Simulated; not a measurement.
# ScPt: computed DOS

```yaml
crystal:
  lattice:
    - [3.28943, 0.00000, 0.00000]
    - [0.00000, 3.28943, 0.00000]
    - [0.00000, 0.00000, 3.28943]
  atoms:
    - { symbol: Sc, position: [0.50000, 0.50000, 0.50000] }
    - { symbol: Pt, position: [0.00000, 0.00000, 0.00000] }
```

The cell is the one relaxed in the Materials Project (mp-892), not relaxed further here; entries there can be hypothetical.

Spin polarisation is left out, and whether a magnetic state lies lower isn't shown here.

Spin–orbit coupling is left out, though it moves levels of the heavy atoms by tenths of an eV or more.

Method: DFT, PBE, all-electron LAPW, scalar-relativistic.

Sampling and basis: a Γ-centred 12×12×12 k mesh, Fermi–Dirac smearing of 0.08 eV, basis error target 1 meV/atom, no spin polarisation.

Task: Which of the resolved shells contributes most within 0.3 eV of the Fermi level?

Result: Sc 3d, with 50 % of all states there; Pt 5d follows with 22 %.

Task: Where is the centre of the filled Pt 5d states between -14 eV and the top of the filled states?

Result: -3.47 eV from the Fermi level.

Task: Tabulate the density of states.

Result: States per eV and cell, averaged over 0.4 eV, from -5.8 to 2.0 eV, with energies (bin centres) from the Fermi level; empty bins are left out. The partial columns, the largest 3 alone, are projections on Löwdin-orthogonalised atomic shells (those that the program's projection atoms carry: the occupied ones and, for some elements, an empty d or f shell; other empty shells have no column), summed over atoms of an element. Weights on diffuse s and p shells depend on that basis and aren't pure angular character.
| E (eV) | total | Pt 5d | Sc 3d | Pt 6s |
| --- | --- | --- | --- | --- |
| -5.7 | 0.68 | 0.14 | 0.05 | 0.32 |
| -5.3 | 1.49 | 0.55 | 0.26 | 0.53 |
| -4.9 | 1.90 | 1.24 | 0.30 | 0.22 |
| -4.5 | 3.46 | 2.74 | 0.42 | 0.08 |
| -4.1 | 3.64 | 2.92 | 0.44 | 0.11 |
| -3.7 | 4.85 | 4.12 | 0.51 | 0.09 |
| -3.3 | 4.18 | 3.63 | 0.40 | 0.09 |
| -2.9 | 3.96 | 3.34 | 0.34 | 0.13 |
| -2.5 | 1.92 | 1.49 | 0.20 | 0.08 |
| -2.1 | 1.13 | 0.66 | 0.22 | 0.08 |
| -1.7 | 0.81 | 0.40 | 0.18 | 0.08 |
| -1.3 | 0.70 | 0.31 | 0.22 | 0.09 |
| -0.9 | 0.74 | 0.32 | 0.24 | 0.11 |
| -0.5 | 0.98 | 0.30 | 0.39 | 0.09 |
| -0.1 | 1.20 | 0.28 | 0.55 | 0.06 |
| 0.3 | 1.56 | 0.29 | 0.93 | 0.05 |
| 0.7 | 2.11 | 0.32 | 1.46 | 0.05 |
| 1.1 | 3.29 | 0.41 | 2.55 | 0.05 |
| 1.5 | 3.08 | 0.27 | 2.57 | 0.07 |
| 1.9 | 2.36 | 0.15 | 2.09 | 0.02 |

Run time: the run behind this (2 atoms in its input) needed 23 s of wall time on one thread of Intel Xeon 6975P-C (Granite Rapids), with a peak memory of 0.51 GiB. The command was `dft run input.yaml --threads 1 --pin off --max-ram 2048MiB --backend cpu --events-out ev --progress --plain --runs-dir out`. The host was shared with other jobs. The program was a development build.
